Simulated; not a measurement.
LaS:

```xyz
2
Lattice="0.0000 2.9270 2.9270 2.9270 0.0000 2.9270 2.9270 2.9270 0.0000" Properties=species:S:1:pos:R:3 pbc="T T T"
La    0.0000    0.0000    0.0000
S     2.9270    2.9270    2.9270
```

| Quantity | Value |
| --- | --- |
| Program | unnamed code |
| Task | relaxation of cell and atoms |
| Functional | BLYP |
| Potentials or basis | built-in PAW |
| Cutoff | 420 eV (not typed: the program's choice for these potentials) |
| k mesh | 8 × 8 × 8 |
| Occupations | fermi-dirac, width 0.05 eV |
| Spin | no spin polarisation |

At the start: volume 25.08 Å³/atom.

Problem. Where does the relaxation end?

Solution. It ends after 6 steps and the volume is 26.90 Å³/atom (+7.3 %); space group Fm-3m (No. 225, to 0.05 Å).

Step by step:
| step | energy change (eV) | largest force (eV/Å) | volume (Å³) |
| --- | --- | --- | --- |
| 1 | 0.0000 | 0.0000 | 50.15 |
| 2 | -0.0026 | 0.0000 | 57.85 |
| 3 | -0.0605 | 0.0000 | 54.28 |
| 4 | -0.0614 | 0.0000 | 53.73 |
| 5 | -0.0615 | 0.0000 | 53.79 |
| 6 | -0.0617 | 0.0000 | 53.79 |

Final structure:
```cif
data_structure
_symmetry_space_group_name_H-M 'P 1'
_symmetry_Int_Tables_number 1
_cell_length_a 4.2373
_cell_length_b 4.2373
_cell_length_c 4.2373
_cell_angle_alpha 60.000
_cell_angle_beta 60.000
_cell_angle_gamma 60.000
_cell_volume 53.79
loop_
_atom_site_label
_atom_site_type_symbol
_atom_site_fract_x
_atom_site_fract_y
_atom_site_fract_z
_atom_site_occupancy
La1 La 0.00000 0.00000 0.00000 1
S1 S 0.50000 0.50000 0.50000 1
```

Caveat: the plane-wave basis is chosen anew once the cell has moved, so the energies of steps on either side of that aren't comparable; the PAW data sets come from PBE, with cores solved anew for the run's functional, which leaves a small shift of forces and pressure.

Time and hardware: the BLYP cell relaxation behind this (2 atoms in its input) needed 4.3 s of wall time on 2 threads of Arm Neoverse V1, with a peak memory of 0.33 GiB. Command: `dft run input.yaml --threads 2 --pin off --max-ram 5632MiB --backend cpu --events-out ev --progress --plain --runs-dir out`. The host was shared, so the time is rough. The program was a development build.
